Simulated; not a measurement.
Al2O3: relaxation of cell and atoms with PBE

Al2O3:

```xyz
10
Lattice="2.3988 1.3849 4.4627 -2.3988 1.3849 4.4627 0.0000 -2.7699 4.4627" Properties=species:S:1:pos:R:3 pbc="T T T"
Al    0.0000    0.0000    9.2806
Al    0.0000    0.0000    4.1075
Al    0.0000    0.0000    6.6941
Al    0.0000    0.0000    0.0000
O    -0.6910   -1.2973    5.4640
O    -1.4690   -0.0502    7.9241
O     0.7780   -1.2471    7.9241
O    -0.7780    1.2471    5.4640
O     1.4690    0.0502    5.4640
O     0.6910    1.2973    7.9241
```

Measurements of this composition are mostly on another form, of space group No. 167.

| Quantity | Value |
| --- | --- |
| Program | unnamed code |
| Task | relaxation of cell and atoms |
| Functional | PBE |
| Potentials or basis | built-in PAW |
| Cutoff | 420 eV (not typed: the program's choice for these potentials) |
| k mesh | 5 × 5 × 5 |
| Occupations | fermi-dirac, width 0.05 eV |
| Spin | no spin polarisation |
| Target pressure | 20 GPa |
| Target pressure (GPa) | 20 |

```yaml
Relaxed_volume: 8.42 Å³/atom
Relaxed_cell: a = 5.133 Å, b = 5.133 Å, c = 5.133 Å, α = 54.87°, β = 54.87°, γ = 54.87°
Space_group_after_relaxing_to_0.05_Å: R-3 (No. 148)
Energy_change_on_relaxing_the_enthalpy_is_what_falls: +37.9 meV/atom
Ionic_steps: 9
Pressure_after_relaxing: 20.0 GPa
Band_gap_on_the_k_mesh: 6.54 eV, direct
```

The path:
| step | energy change (eV) | largest force (eV/Å) | volume (Å³) |
| --- | --- | --- | --- |
| 1 | 0.0000 | 0.2489 | 88.96 |
| 2 | 0.1500 | 0.2259 | 86.36 |
| 3 | 0.3576 | 0.1697 | 84.28 |
| 4 | 0.3473 | 0.1196 | 84.36 |
| 5 | 0.3427 | 0.0212 | 84.38 |
| 6 | 0.3448 | 0.0043 | 84.36 |
| 7 | 0.3627 | 0.0040 | 84.36 |
| 8 | 0.3784 | 0.0004 | 84.23 |
| 9 | 0.3792 | 0.0003 | 84.23 |

Final structure:
```
CELL_PARAMETERS angstrom
2.36522 1.36556 4.34653
-2.36522 1.36556 4.34653
0.00000 -2.73112 4.34653
ATOMIC_POSITIONS crystal
Al 0.69526 0.69526 0.69526
Al 0.30474 0.30474 0.30474
Al 0.50000 0.50000 0.50000
Al 0.00000 0.00000 0.00000
O 0.10864 0.39583 0.72606
O 0.27394 0.89136 0.60417
O 0.60417 0.27394 0.89136
O 0.39583 0.72606 0.10864
O 0.72606 0.10864 0.39583
O 0.89136 0.60417 0.27394
```

Levels at points of the mesh, in eV from the valence-band top:
| k point | band 22 | band 23 | band 24 | band 25 | band 26 | band 27 |
| --- | --- | --- | --- | --- | --- | --- |
| (0.00, 0.00, 0.00) | -0.10 | -0.10 | 0.00 | 6.54 | 9.24 | 11.46 |

Run time: 7.9 s on 4 threads of Intel(R) Xeon(R) Platinum 8488C (Sapphire Rapids) (shared host), peak memory 0.49 GiB.

Caveat: odd divisions of the mesh miss points on the zone boundary, where band edges often lie, so the gap on the mesh can be too wide; the plane-wave basis is chosen anew once the cell has moved, so the energies of steps on either side of that aren't comparable; the pressure holds a Pulay correction of +0.9 GPa for the finite cutoff. A hybrid or GW would open this gap; PBE tends to underestimate it.
